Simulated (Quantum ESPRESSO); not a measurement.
# Sn (Fd-3m) in Quantum ESPRESSO: a series of runs, part 2 of 2

Quantum ESPRESSO 7.5. The steps go on from the part before.

### 3 Single point, PBEsol, 31.77 Å³/atom

Contents of pw.in:

```
&CONTROL
  calculation = 'scf'
  prefix = 'pwscf'
  outdir = './tmp'
  pseudo_dir = './pseudo'
  tprnfor = .true.
  tstress = .true.
  disk_io = 'nowf'
/
&SYSTEM
  ibrav = 0
  nat = 2
  ntyp = 1
  ecutwfc = 72
  nbnd = 21
  occupations = 'smearing'
  smearing = 'fd'
  degauss = 0.00367493
/
&ELECTRONS
  conv_thr = 4d-10
  electron_maxstep = 120
  mixing_beta = 0.5
/
ATOMIC_SPECIES
Sn   118.7100 Sn.upf
CELL_PARAMETERS angstrom
   0.0000000000    3.1673376916    3.1673376916
   3.1673376916    0.0000000000    3.1673376916
   3.1673376916    3.1673376916    0.0000000000
ATOMIC_POSITIONS crystal
Sn     0.7500000000    0.7500000000    0.7500000000
Sn     0.5000000000    0.5000000000    0.5000000000
K_POINTS automatic
7 7 7 0 0 0
```

Potentials or basis: PseudoDojo 0.4.1 SR PBEsol standard.

On the command line:

```sh
$ OMP_NUM_THREADS=1 pw.x -in pw.in > pw.out
```

The run converged. Its results:

```
Free energy            : -4279.1299 eV
Pressure               : 5.2 GPa
Band gap on the k mesh : none (metal or under the smearing width)
```

### 4 Single point, PBEsol, 32.45 Å³/atom

Changes to pw.in since step 3:

```diff
@@ -27,5 +27,5 @@
 CELL_PARAMETERS angstrom
-   0.0000000000    3.1673376916    3.1673376916
-   3.1673376916    0.0000000000    3.1673376916
-   3.1673376916    3.1673376916    0.0000000000
+   0.0000000000    3.1896436215    3.1896436215
+   3.1896436215    0.0000000000    3.1896436215
+   3.1896436215    3.1896436215    0.0000000000
 ATOMIC_POSITIONS crystal
```

On the command line:

```sh
$ OMP_NUM_THREADS=1 pw.x -in pw.in > pw.out
```

The run converged. Its results:

```yaml
Free_energy: -4279.1683 eV
Pressure: 3.9 GPa
Band_gap_on_the_k_mesh: none (metal or under the smearing width)
```

### 5 Single point, PBEsol, 33.13 Å³/atom

Changes to pw.in since step 4:

```diff
@@ -27,5 +27,5 @@
 CELL_PARAMETERS angstrom
-   0.0000000000    3.1896436215    3.1896436215
-   3.1896436215    0.0000000000    3.1896436215
-   3.1896436215    3.1896436215    0.0000000000
+   0.0000000000    3.2116418589    3.2116418589
+   3.2116418589    0.0000000000    3.2116418589
+   3.2116418589    3.2116418589    0.0000000000
 ATOMIC_POSITIONS crystal
```

On the command line:

```sh
$ OMP_NUM_THREADS=1 pw.x -in pw.in > pw.out
```

Results (log left out):

| Item | Value |
| --- | --- |
| Free energy | -4279.1961 eV |
| Pressure | 2.7 GPa |
| Band gap on the k mesh | none (metal or under the smearing width) |

### 6 Single point, PBEsol, 33.80 Å³/atom

Changes to pw.in since step 5:

```diff
@@ -27,5 +27,5 @@
 CELL_PARAMETERS angstrom
-   0.0000000000    3.2116418589    3.2116418589
-   3.2116418589    0.0000000000    3.2116418589
-   3.2116418589    3.2116418589    0.0000000000
+   0.0000000000    3.2333428000    3.2333428000
+   3.2333428000    0.0000000000    3.2333428000
+   3.2333428000    3.2333428000    0.0000000000
 ATOMIC_POSITIONS crystal
```

Potentials or basis: PseudoDojo 0.4.1 SR PBEsol standard.

On the command line:

```sh
$ OMP_NUM_THREADS=1 pw.x -in pw.in > pw.out
```

It converged, with:

```
Free energy            : -4279.2145 eV
Pressure               : 1.6 GPa
Band gap on the k mesh : none (metal or under the smearing width)
```

### 7 Single point, PBEsol, 34.48 Å³/atom

Changes to pw.in since step 6:

```diff
@@ -27,5 +27,5 @@
 CELL_PARAMETERS angstrom
-   0.0000000000    3.2333428000    3.2333428000
-   3.2333428000    0.0000000000    3.2333428000
-   3.2333428000    3.2333428000    0.0000000000
+   0.0000000000    3.2547562903    3.2547562903
+   3.2547562903    0.0000000000    3.2547562903
+   3.2547562903    3.2547562903    0.0000000000
 ATOMIC_POSITIONS crystal
```

On the command line:

```sh
$ OMP_NUM_THREADS=1 pw.x -in pw.in > pw.out
```

The run converged. Its results:

```yaml
Free_energy: -4279.2245 eV
Pressure: 0.7 GPa
Band_gap_on_the_k_mesh: none (metal or under the smearing width)
```

### 8 Single point, PBEsol, 35.16 Å³/atom

Changes to pw.in since step 7:

```diff
@@ -27,5 +27,5 @@
 CELL_PARAMETERS angstrom
-   0.0000000000    3.2547562903    3.2547562903
-   3.2547562903    0.0000000000    3.2547562903
-   3.2547562903    3.2547562903    0.0000000000
+   0.0000000000    3.2758916636    3.2758916636
+   3.2758916636    0.0000000000    3.2758916636
+   3.2758916636    3.2758916636    0.0000000000
 ATOMIC_POSITIONS crystal
```

On the command line:

```sh
$ OMP_NUM_THREADS=1 pw.x -in pw.in > pw.out
```

It converged, with:

* Free energy: -4279.2271 eV
* Pressure: -0.1 GPa
* Band gap on the k mesh: none (metal or under the smearing width)

### 9 Single point, PBEsol, 35.83 Å³/atom

Changes to pw.in since step 8:

```diff
@@ -27,5 +27,5 @@
 CELL_PARAMETERS angstrom
-   0.0000000000    3.2758916636    3.2758916636
-   3.2758916636    0.0000000000    3.2758916636
-   3.2758916636    3.2758916636    0.0000000000
+   0.0000000000    3.2967577782    3.2967577782
+   3.2967577782    0.0000000000    3.2967577782
+   3.2967577782    3.2967577782    0.0000000000
 ATOMIC_POSITIONS crystal
```

Potentials or basis: PseudoDojo 0.4.1 SR PBEsol standard.

On the command line:

```sh
$ OMP_NUM_THREADS=1 pw.x -in pw.in > pw.out
```

Results (log left out):

| Item | Value |
| --- | --- |
| Free energy | -4279.2231 eV |
| Pressure | -0.9 GPa |
| Band gap on the k mesh | none (metal or under the smearing width) |

### 10 Equation of state, PBEsol

No new run: the results of the series are fitted here.

Results:

```
Equilibrium volume                      : 35.07 Å³/atom
Bulk modulus                            : 41 GPa
Pressure derivative of the bulk modulus : 5.0
```

Energy against volume, from the lowest point:
| volume (Å³/atom) | energy (meV/atom) |
| --- | --- |
| 31.775 | 48.58 |
| 32.451 | 29.41 |
| 33.127 | 15.51 |
| 33.803 | 6.31 |
| 34.479 | 1.29 |
| 35.155 | 0.00 |
| 35.831 | 2.00 |

Zero-point motion and thermal expansion aren't in these numbers.
